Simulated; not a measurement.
**MgI2: the effect of functional**

MgI2:

```
I Mg
1.0
     4.16742    0.00000    0.00000
    -2.08371    3.60909    0.00000
     0.00000    0.00000    6.92556
I Mg
2 1
Direct
  0.66667 0.33333 0.75000
  0.33333 0.66667 0.25000
  0.00000 0.00000 0.00000
```

The cell isn't the ideal one: volume scaled by 1.02.

Alike in all runs:

* Program: an electronic-structure code
* Task: single point
* Potentials or basis: all-electron LAPW, scalar-relativistic
* Basis error allowed: 0.002 eV/atom
* k mesh: 8 × 8 × 4
* Occupations: fermi-dirac, width 0.05 eV
* Spin: no spin polarisation

One run gave: gap on the mesh 3.41 eV; pressure -1.3 GPa; largest force 0.38 eV/Å. Which functional did it use?
A. LDA
B. r2SCAN
C. PBEsol

C.

| functional | cutoff | gap on the mesh (eV) | pressure (GPa) | largest force (eV/Å) |
| --- | --- | --- | --- | --- |
| LDA | 151 eV (chosen from the basis error) | 3.29 | -2.5 | 0.45 |
| PBEsol | 150 eV (chosen from the basis error) | 3.41 | -1.3 | 0.38 |
| r2SCAN | 150 eV (chosen from the basis error) | 4.10 | -0.5 | 0.38 |

Caveats: spin-orbit coupling is left out, which moves the levels of the heavy elements; the cell's inner coordinates are idealised or old, which leaves forces on the atoms; this functional lacks dispersion, which binds the layers, so the pressure and a relaxed spacing across them are unreliable (some runs).

A k mesh can miss the band edges.

Wall times with 3 atoms in the input: PBEsol single point, 6.8 s on 2 threads of Arm Neoverse V2; LDA single point, 7.1 s on 2 threads of Arm Neoverse V1; r2SCAN single point, 8.8 s on 2 threads of Arm Neoverse V1. Each time covers all that its run computed. The hosts were shared, so the times are rough. The program was a development build.
